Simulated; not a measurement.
How much do the gradients of LuPO4 depend on the method?

Cell: a structure deposited in the COD (listed for 673 K), ions relaxed with PBE at fixed cell.

```cif
data_LuPO4
_symmetry_space_group_name_H-M 'I4_1/amd:1'
_symmetry_Int_Tables_number 141
_cell_length_a 6.8050
_cell_length_b 6.8050
_cell_length_c 5.9725
_cell_angle_alpha 90.000
_cell_angle_beta 90.000
_cell_angle_gamma 90.000
loop_
_atom_site_label
_atom_site_type_symbol
_atom_site_symmetry_multiplicity
_atom_site_Wyckoff_symbol
_atom_site_fract_x
_atom_site_fract_y
_atom_site_fract_z
Lu Lu 4 a 0.0000 0.5000 0.2500
P P 4 b 0.0000 0.0000 0.5000
O O 16 h 0.0000 0.1773 0.3371
```

One atom of each set is listed; the run and its k-mesh use a cell of 12 atoms with edges of 5.66, 5.66, 5.66 Å.

First run. Computed with an electronic-structure code: DFT, PBE, plane waves and PAW, scalar-relativistic, 420 eV cutoff, Γ-centred 5×5×5 k-points, Fermi–Dirac smearing 0.02 eV.

```
site  V_zz (10²¹ V/m²)     η
  Lu             -3.29  0.00
   P             -0.62  0.00
   O              9.26  0.21
```

Second run. The same atoms and settings, except that the functional is r2SCAN and the cutoff is 500 eV.

(1) What does the second run give?

Results:

(1) 

```
site   V_zz     η  change of V_zz
  Lu  -2.67  0.00           +0.62
   P  -0.81  0.00           -0.19
   O   9.43  0.18           +0.17
```

The largest change of V_zz is on Lu, from -3.29 to -2.67. In per cent, |V_zz| changes by -19 on Lu, +31 on P, +2 on O (all sites that start above 0.5).

Without spin–orbit coupling the gradients at and beside Lu can be off by some per cent, at some sites by more.
For the second run: The largest force is 0.5 eV/Å, so the atoms aren't at the calculated equilibrium and relaxing them would move these values.

Run times: of two timed runs behind this (inputs of 12 atoms), the shorter needed 37 s of wall time and the longer 55 s, on one thread of Arm Neoverse V1. Launch command: `dft run input.yaml --threads 1 --pin off --max-ram 2560MiB --backend cpu --events-out ev --progress --plain --runs-dir out`. The hosts were shared, so the times are rough. The program was a development build.
